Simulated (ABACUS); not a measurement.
# TePt (R-3m) in ABACUS: reference runs

Aim: a first look at TePt with PBE, on the cell as given.

All numbers are computed with ABACUS 3.10.1; they aren't measurements. Logs are shortened: lines on timing, memory, paths and dates and some standing lists are left out, and cuts for length are marked.

## Step 1: Starting point

The structure is trigonal, space group R-3m (No. 166). The conventional cell has a = 3.963 Å, b = 3.963 Å, c = 19.983 Å, α = 90.00°, β = 90.00°, γ = 120.00°. Around Pt (site symmetry 3m) lie 3 Te at 2.59 Å and 3 Pt at 2.72 Å. Te (site symmetry 3m) is surrounded by 3 Pt at 2.59 Å.

## Step 2: Single point, PBE

INPUT

```
INPUT_PARAMETERS
suffix              TePt
calculation         scf
basis_type          pw
pseudo_dir          ./
symmetry            1
dft_functional      pbe
ecutwfc             84
pseudo_rcut         10
nspin               1
nbands              41
ks_solver           dav
smearing_method     fd
smearing_sigma      0.00367493
scf_thr             1e-08
scf_nmax            100
mixing_type         broyden
mixing_beta         0.7
cal_force           1
cal_stress          1
kpar                4
```

STRU

```
ATOMIC_SPECIES
Pt 195.0840 Pt.upf
Te 127.6000 Te.upf

LATTICE_CONSTANT
1.8897261246

LATTICE_VECTORS
1.9815661262 1.1440577364 6.6610334788
-1.9815661262 1.1440577364 6.6610334788
0.0000000000 -2.2881154728 6.6610334788

ATOMIC_POSITIONS
Direct

Pt
0.0
2
0.1296666667 0.1296666667 0.1296666667 1 1 1
0.8703333333 0.8703333333 0.8703333333 1 1 1

Te
0.0
2
0.4020000000 0.4020000000 0.4020000000 1 1 1
0.5980000000 0.5980000000 0.5980000000 1 1 1
```

KPT

```
K_POINTS
0
Gamma
8 8 8 0 0 0
```

Potentials or basis: PseudoDojo NC SR 0.4.1 PBE standard, plane waves.

Launch:

```
> OMP_NUM_THREADS=1 mpirun -np 4 abacus > log
```

running log:

```text
ABACUS v3.10.1

               Atomic-orbital Based Ab-initio Computation at UStc

 ------------------------------------------------------------------------------------

 READING GENERAL INFORMATION
                           global_out_dir = OUT.TePt/
                           global_in_card = INPUT
                               pseudo_dir = ./
                              orbital_dir =
                                    DSIZE = 4
                                    GSIZE = 1

 READING UNITCELL INFORMATION
                                    ntype = 2
                  lattice constant (Bohr) = 1.88973
              lattice constant (Angstrom) = 1

 READING ATOM TYPE 1
                               atom label = Pt
                      L=0, number of zeta = 1
                      L=1, number of zeta = 1
                      L=2, number of zeta = 1
             number of atom for this type = 2

 READING ATOM TYPE 2
                               atom label = Te
                      L=0, number of zeta = 1
                      L=1, number of zeta = 1
                      L=2, number of zeta = 1
             number of atom for this type = 2

                        TOTAL ATOM NUMBER = 4
DIRECT COORDINATES
    atom                   x                   y                   z     mag                  vx                  vy                  vz
taud_Pt1            0.1296666667        0.1296666667        0.1296666667  0.0000        0.0000000000        0.0000000000        0.0000000000
taud_Pt2            0.8703333333        0.8703333333        0.8703333333  0.0000        0.0000000000        0.0000000000        0.0000000000
taud_Te1            0.4020000000        0.4020000000        0.4020000000  0.0000        0.0000000000        0.0000000000        0.0000000000
taud_Te2            0.5980000000        0.5980000000        0.5980000000  0.0000        0.0000000000        0.0000000000        0.0000000000

                          Volume (Bohr^3) = 611.429
                             Volume (A^3) = 90.6043

 Lattice vectors: (Cartesian coordinate: in unit of a_0)
             +1.98157            +1.14406            +6.66103
             -1.98157            +1.14406            +6.66103
                   +0            -2.28812            +6.66103
 Reciprocal vectors: (Cartesian coordinate: in unit of 2 pi/a_0)
            +0.252326            +0.14568          +0.0500423
            -0.252326            +0.14568          +0.0500423
                   +0           -0.291361          +0.0500423
 The esolver type has been set to : ksdft_pw

                PAO radial cut off (Bohr) = 10

 Read in pseudopotential file is Pt.upf
                     pseudopotential type = NC
          exchange-correlation functional = PBE
                 nonlocal core correction = 1
                        valence electrons = 18
                                     lmax = 3
                           number of zeta = 4
                     number of projectors = 8
                           L of projector = 0
                           L of projector = 0
                           L of projector = 1
                           L of projector = 1
                           L of projector = 2
                           L of projector = 2
                           L of projector = 3
                           L of projector = 3
                PAO radial cut off (Bohr) = 10

 Read in pseudopotential file is Te.upf
                     pseudopotential type = NC
          exchange-correlation functional = PBE
                 nonlocal core correction = 1
                        valence electrons = 16
                                     lmax = 2
                           number of zeta = 3
                     number of projectors = 6
                           L of projector = 0
                           L of projector = 0
                           L of projector = 1
                           L of projector = 1
                           L of projector = 2
                           L of projector = 2
     initial pseudo atomic orbital number = 38

 SETUP THE ELECTRONS NUMBER
            electron number of element Pt = 18
      total electron number of element Pt = 36
            electron number of element Te = 16
      total electron number of element Te = 32
            AUTOSET number of electrons:  = 68
                           occupied bands = 34
                                   NBANDS = 41
                                   NLOCAL = 36

%%%%%%%%%%%%%%%%%%%%%%%%%%%%%%%%%%%%%%%%%%%%%%%%%%%%%%%%%%%%%%%%%%%%%%%%%%%%%%%%%%%%%%%%%%%%%%%%%%%%%%%%%%
 Warning: the number of valence electrons in pseudopotential > 10 for Pt: [Xe] 4f14 5d9 6s1
 Warning: the number of valence electrons in pseudopotential > 6 for Te: [Kr] 4d10 5s2 5p4
 Pseudopotentials with additional electrons can yield (more) accurate outcomes, but may be less efficient.
 If you're confident that your chosen pseudopotential is appropriate, you can safely ignore this warning.
%%%%%%%%%%%%%%%%%%%%%%%%%%%%%%%%%%%%%%%%%%%%%%%%%%%%%%%%%%%%%%%%%%%%%%%%%%%%%%%%%%%%%%%%%%%%%%%%%%%%%%%%%%

 SETUP THE PLANE WAVE BASIS
 energy cutoff for charge/potential (unit:Ry) = 336
            fft grid for charge/potential = [ 80, 80, 80 ]
                        fft grid division = [ 1, 1, 1 ]
        big fft grid for charge/potential = [ 80, 80, 80 ]
                                     nbxx = 512000
                                     nrxx = 512000

 SETUP PLANE WAVES FOR CHARGE/POTENTIAL
                    number of plane waves = 63607
                         number of sticks = 2547

 PARALLEL PW FOR CHARGE/POTENTIAL
     PROC   COLUMNS(POT)             PW
        1           2547          63607
 --------------- sum -------------------
        1           2547          63607
                            number of |g| = 4552
                                  max |g| = 30.3861
                                  min |g| = 0

----------- Double Check Mixing Parameters Begin ------------
mixing_type: broyden
mixing_beta: 0.7
[... 31 lines left out ...]
                                       C2 = 3
                                       C3 = 2
                                       C4 = 0
                                       C6 = 0
                                       S1 = 3
                                       S3 = 0
                                       S4 = 0
                                       S6 = 2
                              POINT GROUP = D_3d
                                       C2 = 3
                                       C3 = 2
                                       C4 = 0
                                       C6 = 0
                                       S1 = 3
                                       S3 = 0
                                       S4 = 0
                                       S6 = 2
               POINT GROUP IN SPACE GROUP = D_3d

 SETUP K-POINTS
                                    nspin = 1
                   Input type of k points = Monkhorst-Pack(Gamma)
                                   nkstot = 512
                       right hand lattice = 1
(for reciprocal lattice: )
                             BRAVAIS TYPE = 7
                     BRAVAIS LATTICE NAME = 07. Rhombohedral (Trigonal) cell
                                    ibrav = 7
                       right hand lattice = 1
(for k-lattice: )
                             BRAVAIS TYPE = 7
                     BRAVAIS LATTICE NAME = 07. Rhombohedral (Trigonal) cell
                                    ibrav = 7
                       right hand lattice = 1
                        ROTATION MATRICES = 12
                               nkstot_ibz = 65
K-POINTS REDUCTION ACCORDING TO SYMMETRY
     IBZ    DIRECT_X    DIRECT_Y    DIRECT_Z  WEIGHT  ibz2bz
       1  0.00000000  0.00000000  0.00000000  0.0020       0
       2  0.12500000  0.00000000  0.00000000  0.0117       1
       3  0.25000000  0.00000000  0.00000000  0.0117       2
       4  0.37500000  0.00000000  0.00000000  0.0117       3
       5  0.50000000  0.00000000  0.00000000  0.0059       4
       6  0.12500000  0.12500000  0.00000000  0.0117       9
[... 22 lines left out ...]
      29  0.25000000  0.25000000  0.12500000  0.0117      82
      30  0.37500000  0.25000000  0.12500000  0.0234      83
[... 35 further k points ...]

                               nkstot now = 65
[... K-POINTS DIRECT COORDINATES: 65 rows ...]

           k-point number in this process = 17
       minimum distributed K point number = 16
[... stars of the k points ...]

[... K-POINTS CARTESIAN COORDINATES: 17 rows ...]

[... K-POINTS DIRECT COORDINATES: 17 rows ...]

 SETUP PLANE WAVES FOR WAVE FUNCTIONS
     energy cutoff for wavefunc (unit:Ry) = 84
              fft grid for wave functions = [ 80, 80, 80 ]
                    number of plane waves = 9453
                         number of sticks = 717

 PARALLEL PW FOR WAVE FUNCTIONS
     PROC   COLUMNS(POT)             PW
        1            717           9453
 --------------- sum -------------------
        1            717           9453

 SETUP NONLOCAL PSEUDOPOTENTIALS IN PLANE WAVE BASIS
 Pt non-local projectors:
 projector 1 L=0
 projector 2 L=0
 projector 3 L=1
 projector 4 L=1
 projector 5 L=2
 projector 6 L=2
 projector 7 L=3
 projector 8 L=3
 Te non-local projectors:
 projector 1 L=0
 projector 2 L=0
 projector 3 L=1
 projector 4 L=1
 projector 5 L=2
 projector 6 L=2
      TOTAL NUMBER OF NONLOCAL PROJECTORS = 100

 Init Non-Local PseudoPotential table :
 Init Non-Local-Pseudopotential done.

                                     npwx = 7970

 Make real space PAO into reciprocal space.
       max mesh points in Pseudopotential = 1001
     dq(describe PAO in reciprocal space) = 0.01
                                    max q = 1104

 number of pseudo atomic orbitals for Pt is 4
WARNING: norm of atomic wavefunction # 3 of atomic type Pt is 0.999998, renormalized
WARNING: norm of atomic wavefunction # 4 of atomic type Pt is 0.999941, renormalized

 number of pseudo atomic orbitals for Te is 3
WARNING: norm of atomic wavefunction # 3 of atomic type Te is 0.999974, renormalized

 -------------------------------------------
 SELF-CONSISTENT
 -------------------------------------------

                                 init_chg = atomic

 PW ALGORITHM --------------- ION=   1  ELEC=   1--------------------------------

 Notice: Threshold on eigenvalues was too large.
 hsover_error=0.68 > DRHO=0.156487
 Origin diag ethr = 0.01
 New diag ethr = 0.000230127

 Density error is 0.157913457365
                          Error Threshold = 0.00023012727926
----------------------------------------------------------
     Energy           Rydberg                 eV
----------------------------------------------------------
 E_KohnSham     -941.8420608278      -12814.4186433213
 E_Harris       -948.3741971775      -12903.2929177890
 E_Fermi        1.1123175815         15.1338570936
----------------------------------------------------------
[... 75 lines left out ...]
 Density error is 1.87905869929e-09
                          Error Threshold = 3.94784857632e-11
----------------------------------------------------------
     Energy           Rydberg                 eV
----------------------------------------------------------
 E_KohnSham     -941.8921547519      -12815.1002061242
 E_KS(sigma->0) -941.8915265268      -12815.0916586820
 E_Harris       -941.8921434434      -12815.1000522640
 E_band         -66.7495222261       -908.1738410523
 E_one_elec     -406.6408097830      -5532.6320523832
 E_Hartree      234.2887301911       3187.6617077835
 E_xc           -193.8304994410      -2637.1992385836
 E_Ewald        -575.7083192686      -7832.9135280565
 E_entropy(-TS) -0.0012564504        -0.0170948846
 E_descf        0.0000000000         0.0000000000
 E_exx          0.0000000000         0.0000000000
 E_Fermi        1.0930229816         14.8713405945
----------------------------------------------------------

 charge density convergence is achieved
 final etot is -12815.100206 eV
 EFERMI = 14.871340594 eV

 STATE ENERGY(eV) AND OCCUPATIONS    NSPIN == 1
 1/17 kpoint (Cartesian) = 0.0000 0.0000 0.0000 (7903 pws)
       1       -83.6898     0.00390625
       2       -83.6686     0.00390625
       3       -37.9632     0.00390625
       4       -37.9632     0.00390625
       5       -37.8343     0.00390625
       6       -37.8343     0.00390625
[... 248 lines left out ...]
      40        21.3336    1.73459e-58
      41        22.0327    1.46934e-64

[... levels at 11 further k points ...]

------------------------------------------------------------------------------------------
 TOTAL-FORCE (eV/Angstrom)
------------------------------------------------------------------------------------------
                       Pt1         0.0000000000         0.0000000000         0.2247708581
                       Pt2         0.0000000000         0.0000000000        -0.2247708581
                       Te1         0.0000000000         0.0000000000        -0.4567029562
                       Te2         0.0000000000         0.0000000000         0.4567029562
------------------------------------------------------------------------------------------

----------------------------------------------------------------
 TOTAL-STRESS (KBAR)
----------------------------------------------------------------
        58.6174679980        -0.0000000000         0.0000000000
         0.0000000000        58.6174679958         0.0000000000
        -0.0000000000        -0.0000000000        44.0369811604
----------------------------------------------------------------
 TOTAL-PRESSURE: 53.757306 KBAR

 --------------------------------------------
 !FINAL_ETOT_IS -12815.1002061242434138 eV
 --------------------------------------------
```

It took 6.3 min on 4 MPI ranks of Intel Xeon Platinum 8375C at 2.90GHz (Ice Lake), shared host; peak memory 1.2 GiB.

What came out:

```
Free energy            : -12815.1002 eV
Pressure               : 5.4 GPa
Largest force          : 0.457 eV/Å
Band gap on the k mesh : none (metal or under the smearing width)
```

Forces on the atoms (eV/Å):
```
Pt   0.000  0.000  0.225
Pt   0.000  0.000 -0.225
Te   0.000  0.000 -0.457
Te   0.000  0.000  0.457
```

The run has no spin-orbit coupling, so splittings on Pt, Te are missing.
